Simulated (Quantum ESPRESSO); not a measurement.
# Mg2Ge (Fm-3m) in Quantum ESPRESSO: equation of state, part 2 of 2

Quantum ESPRESSO 7.5.

**4. Single point, PBE, 21.19 Å³/atom**

The input, pw.in:

```
&CONTROL
  calculation = 'scf'
  prefix = 'pwscf'
  outdir = './tmp'
  pseudo_dir = './pseudo'
  tprnfor = .true.
  tstress = .true.
  disk_io = 'nowf'
/
&SYSTEM
  ibrav = 0
  nat = 3
  ntyp = 2
  ecutwfc = 55
  ecutrho = 440
  nbnd = 15
  occupations = 'smearing'
  smearing = 'fd'
  degauss = 0.00367493
/
&ELECTRONS
  conv_thr = 6d-10
  electron_maxstep = 120
  mixing_beta = 0.5
/
ATOMIC_SPECIES
Ge    72.6300 ge_pbe_v1.4.uspp.F.UPF
Mg    24.3050 Mg.pbe-n-kjpaw_psl.0.3.0.UPF
CELL_PARAMETERS angstrom
   0.0000000000    3.1675966705    3.1675966705
   3.1675966705    0.0000000000    3.1675966705
   3.1675966705    3.1675966705    0.0000000000
ATOMIC_POSITIONS crystal
Ge     0.0000000000    0.0000000000    0.0000000000
Mg     0.7500000000    0.7500000000    0.7500000000
Mg     0.2500000000    0.2500000000    0.2500000000
K_POINTS automatic
7 7 7 0 0 0
```

Potentials or basis: SSSP 1.3 efficiency PBE.

The run is started by

```console
$ OMP_NUM_THREADS=1 pw.x -in pw.in > pw.out
```

pw.out:

```text
This program is part of the open-source Quantum ESPRESSO suite
     for quantum simulation of materials; please cite
         "P. Giannozzi et al., J. Phys.:Condens. Matter 21 395502 (2009);
         "P. Giannozzi et al., J. Phys.:Condens. Matter 29 465901 (2017);
         "P. Giannozzi et al., J. Chem. Phys. 152 154105 (2020);
     in publications or presentations arising from this work. More details at

     file Mg.pbe-n-kjpaw_psl.0.3.0.UPF: wavefunction(s)  3S renormalized
     Message from routine setup:
     using ibrav=0 with symmetry is DISCOURAGED, use correct ibrav instead

     G-vector sticks info
     --------------------
     sticks:   dense  smooth     PW     G-vecs:    dense   smooth      PW
     Sum        2173    1069    313                66923    23505    3839

     Using Slab Decomposition

     bravais-lattice index     =            0
     lattice parameter (alat)  =       8.4653  a.u.
     unit-cell volume          =     428.9594 (a.u.)^3
     number of atoms/cell      =            3
     number of atomic types    =            2
     number of electrons       =        18.00
     number of Kohn-Sham states=           15
     kinetic-energy cutoff     =      55.0000  Ry
     charge density cutoff     =     440.0000  Ry
     scf convergence threshold =      6.0E-10
     mixing beta               =       0.5000
     number of iterations used =            8  plain     mixing
     Exchange-correlation= SLA  PW   PBX  PBC
                           (   1   4   3   4   0   0   0)

     celldm(1)=   8.465327  celldm(2)=   0.000000  celldm(3)=   0.000000
     celldm(4)=   0.000000  celldm(5)=   0.000000  celldm(6)=   0.000000

     crystal axes: (cart. coord. in units of alat)
               a(1) = (   0.000000   0.707107   0.707107 )
               a(2) = (   0.707107   0.000000   0.707107 )
               a(3) = (   0.707107   0.707107   0.000000 )

     reciprocal axes: (cart. coord. in units 2 pi/alat)
               b(1) = ( -0.707107  0.707107  0.707107 )
               b(2) = (  0.707107 -0.707107  0.707107 )
               b(3) = (  0.707107  0.707107 -0.707107 )

     PseudoPot. # 1 for Ge read from file:
     ge_pbe_v1.4.uspp.F.UPF
     Pseudo is Ultrasoft + core correction, Zval = 14.0
     Generated by new atomic code, or converted to UPF format
     Using radial grid of  873 points,  6 beta functions with:
                l(1) =   0
                l(2) =   0
                l(3) =   1
                l(4) =   1
                l(5) =   2
                l(6) =   2
     Q(r) pseudized with  8 coefficients,  rinner =    1.400   1.400   1.400
                                                       1.400   1.400

     PseudoPot. # 2 for Mg read from file:
     Mg.pbe-n-kjpaw_psl.0.3.0.UPF
     Pseudo is Projector augmented-wave + core cor, Zval =  2.0
     Generated using "atomic" code by A. Dal Corso  v.5.0.99 svn rev. 10869
     Shape of augmentation charge: PSQ
     Using radial grid of 1129 points,  4 beta functions with:
                l(1) =   0
                l(2) =   0
                l(3) =   1
                l(4) =   1
     Q(r) pseudized with 0 coefficients

     atomic species   valence    mass     pseudopotential
     Ge               14.00    72.63000     Ge( 1.00)
     Mg                2.00    24.30500     Mg( 1.00)

     48 Sym. Ops., with inversion, found

   Cartesian axes

     site n.     atom                  positions (alat units)
         1        Ge     tau(   1) = (   0.0000000   0.0000000   0.0000000  )
         2        Mg     tau(   2) = (   1.0606602   1.0606602   1.0606602  )
         3        Mg     tau(   3) = (   0.3535534   0.3535534   0.3535534  )

     number of k points=    20  Fermi-Dirac smearing, width (Ry)=  0.0037
                       cart. coord. in units 2pi/alat
        k(    1) = (   0.0000000   0.0000000   0.0000000), wk =   0.0058309
        k(    2) = (   0.1010153   0.1010153  -0.1010153), wk =   0.0466472
        k(    3) = (   0.2020305   0.2020305  -0.2020305), wk =   0.0466472
        k(    4) = (   0.3030458   0.3030458  -0.3030458), wk =   0.0466472
        k(    5) = (   0.2020305  -0.0000000   0.0000000), wk =   0.0349854
        k(    6) = (   0.3030458   0.1010153  -0.1010153), wk =   0.1399417
[... 12 lines left out ...]
        k(   19) = (  -0.1010153  -0.5050763   0.7071068), wk =   0.1399417
        k(   20) = (   0.0000000  -0.4040610   0.6060915), wk =   0.1399417

     Dense  grid:    66923 G-vectors     FFT dimensions: (  60,  60,  60)

     Smooth grid:    23505 G-vectors     FFT dimensions: (  40,  40,  40)

     Initial potential from superposition of free atoms

     starting charge      17.9973, renormalised to      18.0000
     Starting wfcs are   17 randomized atomic wfcs

     Self-consistent Calculation

     iteration #  1     ecut=    55.00 Ry     beta= 0.50
     Davidson diagonalization with overlap
     ethr =  1.00E-02,  avg # of iterations =  4.2

     Threshold (ethr) on eigenvalues was too large:
     Diagonalizing with lowered threshold

     Davidson diagonalization with overlap
     ethr =  6.26E-04,  avg # of iterations =  1.0

     total energy              =    -280.92866909 Ry
     estimated scf accuracy    <       0.11139792 Ry

     iteration #  2     ecut=    55.00 Ry     beta= 0.50
     Davidson diagonalization with overlap
     ethr =  6.19E-04,  avg # of iterations =  2.0
[... 29 lines left out ...]
     total energy              =    -280.94463965 Ry
     estimated scf accuracy    <       0.00000004 Ry

     iteration #  7     ecut=    55.00 Ry     beta= 0.50
     Davidson diagonalization with overlap
     ethr =  2.45E-10,  avg # of iterations =  2.6

     End of self-consistent calculation

          k = 0.0000 0.0000 0.0000 (  2891 PWs)   bands (ev):

   -18.0571 -18.0571 -18.0571 -18.0391 -18.0391  -4.2464   5.6068   5.6068
     5.6068   6.7791   8.4742   8.4742   8.4742  11.7525  11.9392

          k = 0.1010 0.1010-0.1010 (  2930 PWs)   bands (ev):

   -18.0570 -18.0568 -18.0568 -18.0390 -18.0390  -4.0729   4.0149   5.4075
     5.4075   7.3546   8.8154   8.8154   9.1762  10.8607  10.8608

          k = 0.2020 0.2020-0.2020 (  2938 PWs)   bands (ev):

   -18.0569 -18.0563 -18.0563 -18.0389 -18.0389  -3.6006   2.1457   5.0824
     5.0824   7.0087   8.8175   8.8175  10.7566  11.2111  11.2111

          k = 0.3030 0.3030-0.3030 (  2962 PWs)   bands (ev):

   -18.0569 -18.0559 -18.0559 -18.0388 -18.0388  -3.0679   0.8750   4.8885
     4.8885   6.7459   8.4486   8.4486  10.5553  12.9590  13.5238

          k = 0.2020-0.0000 0.0000 (  2938 PWs)   bands (ev):

   -18.0573 -18.0566 -18.0566 -18.0392 -18.0388  -4.0148   4.1404   4.9697
     4.9697   7.7825   8.1831   9.4699   9.4699   9.8576  12.0379

          k = 0.3030 0.1010-0.1010 (  2946 PWs)   bands (ev):

   -18.0573 -18.0562 -18.0561 -18.0393 -18.0386  -3.6387   2.7054   4.5232
     4.5834   7.5803   8.4794   9.0370   9.8874  11.5113  12.1458

          k = 0.4041 0.2020-0.2020 (  2954 PWs)   bands (ev):
[... 11 lines left out ...]
   -18.0568 -18.0561 -18.0560 -18.0390 -18.0388  -3.2807   1.7361   3.6587
     5.0181   7.6901   8.7170   9.0257  10.5005  10.6356  12.6419

          k =-0.0000-0.2020 0.2020 (  2944 PWs)   bands (ev):

   -18.0570 -18.0566 -18.0564 -18.0391 -18.0388  -3.7975   3.1113   4.2424
     5.4245   7.9664   8.8967   8.9938   9.4856   9.8780  11.9587

          k = 0.4041-0.0000 0.0000 (  2926 PWs)   bands (ev):

   -18.0579 -18.0555 -18.0555 -18.0395 -18.0383  -3.3785   2.4789   4.1086
     4.1086   6.8218   6.9576  11.2749  11.2749  11.5134  12.8817

          k = 0.5051 0.1010-0.1010 (  2967 PWs)   bands (ev):

   -18.0578 -18.0552 -18.0551 -18.0396 -18.0382  -2.9258   1.6706   3.2788
     3.9151   6.4854   7.5280  10.9462  11.2318  13.7012  14.1099

          k =-0.1010-0.5051 0.5051 (  2948 PWs)   bands (ev):

   -18.0572 -18.0555 -18.0551 -18.0393 -18.0384  -2.6195   1.3190   2.3669
     4.0551   6.5601   9.3957  10.6343  10.6999  12.6239  12.6992

          k = 0.0000-0.4041 0.4041 (  2962 PWs)   bands (ev):

   -18.0564 -18.0562 -18.0555 -18.0390 -18.0387  -2.8277   1.6160   2.2843
     4.4903   7.0928  10.1237  10.3977  10.5572  10.6144  12.1033

          k = 0.6061-0.0000 0.0000 (  2962 PWs)   bands (ev):

   -18.0583 -18.0547 -18.0547 -18.0398 -18.0379  -2.6366   1.2283   3.6260
     3.6260   5.8719   6.2754  13.0974  13.0974  14.0709  14.1548

          k =-0.0000-0.6061 0.6061 (  2948 PWs)   bands (ev):

   -18.0580 -18.0548 -18.0547 -18.0397 -18.0380  -2.4841   1.1622   2.7743
     3.6767   6.0351   7.2293  12.7511  12.7709  13.1502  13.3707

          k = 0.4041 0.2020 0.0000 (  2966 PWs)   bands (ev):

   -18.0573 -18.0558 -18.0556 -18.0393 -18.0385  -3.2157   2.0509   3.2974
     4.3675   7.9361   8.1293   8.9259  11.0742  11.4241  14.1776

          k =-0.2020-0.4041 0.6061 (  2972 PWs)   bands (ev):

   -18.0568 -18.0561 -18.0552 -18.0392 -18.0385  -2.7634   1.3303   2.7600
     3.9319   7.8933   8.3344   9.8290  10.9983  12.1425  13.1558

          k =-0.1010-0.5051 0.7071 (  2948 PWs)   bands (ev):

   -18.0576 -18.0553 -18.0547 -18.0396 -18.0381  -2.5847   1.4047   2.7740
     3.2404   7.0948   7.6441  10.4541  12.4815  13.2071  13.8484

          k = 0.0000-0.4041 0.6061 (  2965 PWs)   bands (ev):

   -18.0568 -18.0560 -18.0547 -18.0393 -18.0383  -2.5052   1.7301   1.8884
     3.3009   7.5820   9.3375   9.9871  10.2188  13.2115  13.3273

     the Fermi energy is     5.7241 ev

!    total energy              =    -280.94463965 Ry
     estimated scf accuracy    <          5.8E-10 Ry
     smearing contrib. (-TS)   =      -0.00005704 Ry
     internal energy E=F+TS    =    -280.94458261 Ry

     The total energy is F=E-TS. E is the sum of the following terms:
     one-electron contribution =    -168.26509446 Ry
     hartree contribution      =      97.88278665 Ry
     xc contribution           =     -61.61422417 Ry
     ewald contribution        =     -86.35695976 Ry
     one-center paw contrib.   =     -62.59109087 Ry

     convergence has been achieved in   7 iterations

     Forces acting on atoms (cartesian axes, Ry/au):

     atom    1 type  1   force =     0.00000000    0.00000000   -0.00000000
     atom    2 type  2   force =     0.00000000    0.00000000    0.00000000
     atom    3 type  2   force =     0.00000000   -0.00000000   -0.00000000

     Total force =     0.000000     Total SCF correction =     0.000000

     Computing stress (Cartesian axis) and pressure

          total   stress  (Ry/bohr**3)                   (kbar)     P=       19.81
   0.00013465   0.00000000   0.00000000           19.81        0.00        0.00
   0.00000000   0.00013465   0.00000000            0.00       19.81        0.00
   0.00000000   0.00000000   0.00013465            0.00        0.00       19.81

=------------------------------------------------------------------------------=
   JOB DONE.
=------------------------------------------------------------------------------=
```

Wall time 20 s (1 thread of Arm Neoverse V1, shared host); peak memory 0.28 GiB.

What came out:

```yaml
Free_energy: -3822.4466 eV
Pressure: 2.0 GPa
Band_gap_on_the_k_mesh: 0.27 eV, indirect (least direct gap 1.17 eV)
```

Caveat: an odd mesh through Γ misses points on the zone boundary, where band edges often lie.

**5. Single point, PBE, 21.62 Å³/atom**

Changes to pw.in since step 4:

```diff
@@ -29,5 +29,5 @@
 CELL_PARAMETERS angstrom
-   0.0000000000    3.1675966705    3.1675966705
-   3.1675966705    0.0000000000    3.1675966705
-   3.1675966705    3.1675966705    0.0000000000
+   0.0000000000    3.1890000000    3.1890000000
+   3.1890000000    0.0000000000    3.1890000000
+   3.1890000000    3.1890000000    0.0000000000
 ATOMIC_POSITIONS crystal
```

The run is started by

```console
$ OMP_NUM_THREADS=1 pw.x -in pw.in > pw.out
```

Wall time 26 s (1 thread of Arm Neoverse V1, shared host); peak memory 0.28 GiB.

Results (log left out):

- Free energy: -3822.4580 eV
- Pressure: 0.8 GPa
- Band gap on the k mesh: 0.28 eV, indirect (least direct gap 1.06 eV)

Caveat: an odd mesh through Γ misses points on the zone boundary, where band edges often lie.

**6. Single point, PBE, 22.05 Å³/atom**

Changes to pw.in since step 5:

```diff
@@ -29,5 +29,5 @@
 CELL_PARAMETERS angstrom
-   0.0000000000    3.1890000000    3.1890000000
-   3.1890000000    0.0000000000    3.1890000000
-   3.1890000000    3.1890000000    0.0000000000
+   0.0000000000    3.2101198208    3.2101198208
+   3.2101198208    0.0000000000    3.2101198208
+   3.2101198208    3.2101198208    0.0000000000
 ATOMIC_POSITIONS crystal
```

Potentials or basis: SSSP 1.3 efficiency PBE.

The run is started by

```console
$ OMP_NUM_THREADS=1 pw.x -in pw.in > pw.out
```

Wall time 30 s (1 thread of Arm Neoverse V1, shared host); peak memory 0.29 GiB.

Results (log left out):

| Item | Value |
| --- | --- |
| Free energy | -3822.4607 eV |
| Pressure | -0.2 GPa |
| Band gap on the k mesh | 0.30 eV, indirect (least direct gap 0.95 eV) |

Caveat: an odd mesh through Γ misses points on the zone boundary, where band edges often lie.

**7. Single point, PBE, 22.49 Å³/atom**

Changes to pw.in since step 6:

```diff
@@ -29,5 +29,5 @@
 CELL_PARAMETERS angstrom
-   0.0000000000    3.2101198208    3.2101198208
-   3.2101198208    0.0000000000    3.2101198208
-   3.2101198208    3.2101198208    0.0000000000
+   0.0000000000    3.2309653388    3.2309653388
+   3.2309653388    0.0000000000    3.2309653388
+   3.2309653388    3.2309653388    0.0000000000
 ATOMIC_POSITIONS crystal
```

The run is started by

```console
$ OMP_NUM_THREADS=1 pw.x -in pw.in > pw.out
```

Run time: 27 s. Hardware: 1 thread of Arm Neoverse V1, shared host; peak memory 0.29 GiB.

The run converged. Its results:

```yaml
Free_energy: -3822.4555 eV
Pressure: -1.1 GPa
Band_gap_on_the_k_mesh: 0.31 eV, indirect (least direct gap 0.84 eV)
```

Caveat: an odd mesh through Γ misses points on the zone boundary, where band edges often lie.

**8. Single point, PBE, 22.92 Å³/atom**

Changes to pw.in since step 7:

```diff
@@ -29,5 +29,5 @@
 CELL_PARAMETERS angstrom
-   0.0000000000    3.2309653388    3.2309653388
-   3.2309653388    0.0000000000    3.2309653388
-   3.2309653388    3.2309653388    0.0000000000
+   0.0000000000    3.2515452907    3.2515452907
+   3.2515452907    0.0000000000    3.2515452907
+   3.2515452907    3.2515452907    0.0000000000
 ATOMIC_POSITIONS crystal
```

The run is started by

```console
$ OMP_NUM_THREADS=1 pw.x -in pw.in > pw.out
```

Run time: 30 s. Hardware: 1 thread of Arm Neoverse V1, shared host; peak memory 0.3 GiB.

It converged, with:

| Item | Value |
| --- | --- |
| Free energy | -3822.4432 eV |
| Pressure | -1.9 GPa |
| Band gap on the k mesh | 0.33 eV, indirect (least direct gap 0.73 eV) |

Caveat: an odd mesh through Γ misses points on the zone boundary, where band edges often lie.

**9. Equation of state, PBE**

Potentials or basis: SSSP 1.3 efficiency PBE.

This step only gathers the single runs of the series.

Results:

| Item | Value |
| --- | --- |
| Equilibrium volume | 21.98 Å³/atom |
| Bulk modulus | 50 GPa |
| Pressure derivative of the bulk modulus | 4.2 |

Energy against volume, from the lowest point:
```csv
volume (Å³/atom),energy (meV/atom)
20.324,22.40
20.756,11.77
21.188,4.72
21.621,0.90
22.053,0.00
22.486,1.74
22.918,5.85
```
